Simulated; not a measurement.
Runs of the program on CrPdO2. The structure is trigonal, space group R-3m (No. 166). The conventional cell has a = 2.944 Å, b = 2.944 Å, c = 18.058 Å, α = 90.00°, β = 90.00°, γ = 120.00°. Pd (site symmetry -3m) is surrounded by 2 O at 2.01 Å. Cr (site symmetry -3m) has 6 O at 1.97 Å as nearest neighbours. O (site symmetry 3m) has 3 Cr at 1.97 Å and 1 Pd at 2.01 Å as nearest neighbours. The cell is a database's computed one.

```csv
task,spin,cell,k mesh,smearing,points for each segment of the path,gap on the mesh (eV),pressure (GPa),moment (μB),largest force (eV/Å)
single point,"collinear, ferromagnetic start",as given,10 × 10 × 10,gaussian 0.011 eV,-,none,3.7,(a),0.15
relaxation of cell and atoms,"collinear, ferromagnetic start",relaxed,10 × 10 × 10,fermi-dirac 0.05 eV,-,-,0.0,2.81,-
band structure,"collinear, ferromagnetic start",as given,10 × 10 × 10,fermi-dirac 0.05 eV,14,none,3.7,2.81,0.15
band structure,"non-collinear, ferromagnetic start, SOC",as given,7 × 7 × 7,fermi-dirac 0.05 eV,14,none,3.8,2.75,0.17
```

Alike in all rows: level PBE; potentials or basis built-in PAW; cutoff (eV) 420.

Estimate the missing entries.

(a) 2.80.

Caveats: a cell with one magnetic atom can't hold antiferromagnetic order, which such compounds often take; semilocal functionals often make such compounds metallic where correlation or magnetic order opens a gap, which also shifts bond lengths (some runs); the plane-wave basis is chosen anew once the cell has moved, so the energies of steps on either side of that aren't comparable (some runs); the thresholds are loose for stress (some runs).

A k mesh can miss the band edges, and rows without SOC leave out spin-orbit coupling on Pd.

A gap of «none» marks a metal or a gap under the smearing width.

Wall time of the runs with 4 atoms in the input: PBE single point, 9.6 s; PBE band structure, 15 s; PBE cell relaxation, 59 s; PBE band structure with spin-orbit coupling, 82 s. They ran on 2 threads of Arm Neoverse V2. Launch command: `dft run input.yaml --threads 2 --pin off --max-ram 5632MiB --backend cpu --events-out ev --progress --plain --runs-dir out`. This isn't a like-for-like benchmark. The hosts were shared, so the times are rough. The program was a development build.
